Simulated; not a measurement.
The system is EuFe2As2.

```
Eu As Fe
1.0
    -1.95310    1.95310    6.06235
     1.95310   -1.95310    6.06235
     1.95310    1.95310   -6.06235
Eu As Fe
1 2 2
Direct
  0.00000 0.00000 0.00000
  0.63750 0.63750 0.00000
  0.36250 0.36250 0.00000
  0.75000 0.25000 0.50000
  0.25000 0.75000 0.50000
```

Base run:

| Quantity | Value |
| --- | --- |
| Program | unnamed code |
| Functional | revPBE |
| Potentials or basis | built-in PAW |
| Cutoff | 420 eV (not typed: the program's choice for these potentials) |
| k mesh | 10 × 10 × 10 |
| Occupations | fermi-dirac, width 0.05 eV |
| Spin | collinear spin, ferromagnetic start |
| Starting moments | [7.0, 0.0, 0.0, 3.0, 3.0] μB |

Its results: band gap on the k mesh none (metal or under the smearing width); pressure 1.0 GPa; net moment 11.04 μB per cell; site moments Eu +6.78; As -0.06; Fe +2.03 μB; largest force 0.668 eV/Å.

Task: The run is repeated on the same cell with these changes: functional from revPBE to BLYP. What comes out?

Result: Band gap on the k mesh none (metal or under the smearing width); pressure -0.4 GPa; net moment 8.29 μB per cell; site moments Eu +6.79; As -0.05; Fe +0.69 μB; largest force 0.586 eV/Å.

Caveats: spin-orbit coupling is left out, which moves the levels of the heavy elements; without U or exact exchange the f levels are misplaced, which can close gaps and shift moments and volumes; only a ferromagnetic start was run, and an antiferromagnetic order may lie lower in energy; the PAW data sets come from PBE, with cores solved anew for the run's functional, which leaves a small shift of forces and pressure.

Wall-clock times with 5 atoms in the input: BLYP band structure, 63 s; revPBE band structure, 64 s. They ran on 2 threads of Intel Xeon 6975P-C (Granite Rapids). Launch command: `dft run input.yaml --threads 2 --pin off --max-ram 5632MiB --backend cpu --events-out ev --progress --plain --runs-dir out`. The times give a sense of scale, and aren't a controlled comparison. The hosts were shared with other jobs. The program was a development build.
